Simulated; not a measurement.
# Calculated gradients around a point defect for PbSe with a Pb vacancy

Defect: a Pb vacancy, cell charge -2, 53 atoms; a supercell of PbSe (rock salt type, Fm-3m) built from an entry of the Crystallography Open Database (COD), with all atoms left at the host's positions.

Space group Fm-3m (No. 225); a = 18.3639 Å.

```
site  Wyckoff  site symmetry       x       y       z
 Pb1      48h           m.m2  0.1667  0.1667  0.0000
 Pb4      32f            .3m  0.3333  0.1667  0.1667
Pb14      24e           4m.m  0.5000  0.5000  0.3333
Se27      32f            .3m  0.1667  0.1667  0.1667
Se29      24e           4m.m  0.5000  0.5000  0.1667
Se31      48i           m.m2  0.5000  0.3333  0.3333
Se40       4b           m-3m  0.5000  0.5000  0.5000
```

One atom of each set is listed; the run and its k-mesh use a cell of 53 atoms with edges of 12.99, 12.99, 12.99 Å.

The vacancy sits at fractional position (0.0000, 0.0000, 0.0000).

Computed with an electronic-structure code: DFT, PBE, plane waves and PAW, scalar-relativistic, 420 eV cutoff, Γ-centred 2×2×2 k-points, Fermi–Dirac smearing 0.01 eV, cell charge -2.

V_zz is the principal component of the electric field gradient with the largest magnitude, and η = (V_xx − V_yy)/V_zz.

**Question.** What gradients do the nuclei at and around the defect feel?

**Answer.** The run is not spin-polarised.

```tsv
site	atoms alike	distance (Å)	to the next image (Å)	V_zz (10²¹ V/m²)	η
Se29	6	3.06	11.04	-9.52	0.00
Pb1	12	4.33	8.66	4.44	0.35
Se27	8	5.30	9.18	-0.26	0.00
Pb14	6	6.12	9.68	-9.88	0.00
Se31	12	6.84	6.84	1.60	0.32
Pb4	8	7.50	7.50	-0.016	0.00
Se40	1	9.18	9.18	0.00	–
```

In the pure host every site is cubic and has no gradient, so all of these come from the defect and its images; values under about 0.05 can also be numerical noise.

The defect repeats with the cell of 53 atoms, so it feels its images. Se31, Pb4 and Se40 lie about as near to a second image as to the first, so V_zz and η there (zeros too) aren't those beside a lone defect. A uniform background compensates the cell's charge. Spin–orbit coupling is left out, which by the program's warning shifts gradients at and beside heavy atoms such as Pb by some per cent, and by up to a factor of two. With a gap of 0.4 eV on this mesh, small gradients can still move by 0.1 × 10²¹ V/m² or more as the k-mesh gets denser. The neighbours have not yet relaxed around the defect (largest force 0.39 eV/Å), and relaxing can change the values around it severalfold.

A run of the calculation behind this (53 atoms in its input) needed 2 min of wall time on 4 threads of Arm Neoverse V1, with a peak memory of 7.3 GiB. Launch command: `dft run input.yaml --threads 4 --pin off --max-ram 10240MiB --backend cpu --events-out ev --progress --plain --runs-dir out`. The machine was shared with other jobs. The program was a development build.
